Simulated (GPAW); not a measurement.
Crystal: PtS2.

```
CELL_PARAMETERS angstrom
3.54320 0.00000 0.00000
-1.77160 3.06850 0.00000
0.00000 0.00000 5.03880
ATOMIC_POSITIONS crystal
Pt 0.00000 0.00000 0.00000
S 0.66667 0.33333 0.77300
S 0.33333 0.66667 0.22700
```

```yaml
Program: GPAW 26.7.0
Task: relaxation of cell and atoms
Functional: RPBE
Dispersion: D3(BJ)
Potentials_or_basis: the program's PAW data sets (release 1.2.1) made for this functional
Cutoff: 600 eV
Basis: pw
k_mesh: 9 × 9 × 5
Occupations: fermi-dirac, width 0.05 eV
Spin: no spin polarisation
```

At the start: pressure -2.5 GPa; volume 18.26 Å³/atom.

Q: How do energy, volume and symmetry change on relaxing?

A: Over 13 steps the energy falls by 225.2 meV/atom and the volume is 14.17 Å³/atom (-22.4 %); space group P-3m1 (No. 164, to 0.05 Å).

Step by step:
| step | energy change (eV) | largest force (eV/Å) | pressure (GPa) | volume (Å³) |
| --- | --- | --- | --- | --- |
| 1 | 0.0000 | 0.9594 | -2.47 | 54.78 |
| 2 | -0.0295 | 0.8320 | -3.09 | 54.56 |
| 3 | -0.2103 | 0.3115 | -7.48 | 51.31 |
| 4 | -0.2427 | 0.3199 | -6.42 | 50.12 |
| 5 | -0.3095 | 0.0344 | 0.50 | 46.35 |
| 6 | -0.3292 | 0.1901 | 1.87 | 45.95 |
| 7 | -0.4573 | 0.9382 | 8.14 | 43.54 |
| 8 | -0.5572 | 1.1253 | 11.60 | 41.56 |
| 9 | -0.6322 | 0.8899 | 6.03 | 41.91 |
| 10 | -0.6605 | 0.4842 | 3.76 | 42.01 |
| 11 | -0.6742 | 0.0298 | -1.04 | 42.93 |
| 12 | -0.6750 | 0.0499 | 0.22 | 42.37 |
| 13 | -0.6756 | 0.0010 | 0.00 | 42.52 |

Final structure:
```cif
data_structure
_symmetry_space_group_name_H-M 'P 1'
_symmetry_Int_Tables_number 1
_cell_length_a 3.4824
_cell_length_b 3.4824
_cell_length_c 4.0485
_cell_angle_alpha 90.000
_cell_angle_beta 90.000
_cell_angle_gamma 120.000
_cell_volume 42.52
loop_
_atom_site_label
_atom_site_type_symbol
_atom_site_fract_x
_atom_site_fract_y
_atom_site_fract_z
_atom_site_occupancy
Pt1 Pt 0.00000 0.00000 0.00000 1
S1 S 0.66667 0.33333 0.70384 1
S2 S 0.33333 0.66667 0.29616 1
```

Caveat: the real-space grid changes only in steps as the cell moves; the volume moved by over 15 % at a fixed basis, so the end points are rough; the volume moved by -22 % from the deposited cell, more than functionals usually miss; pairwise dispersion overbinds metals, which lowers pressure and volume.

Cost: the RPBE+D3(BJ) cell relaxation behind this (3 atoms in its input) needed 6.2 min on one thread of Arm Neoverse V2. The host was shared with other jobs.
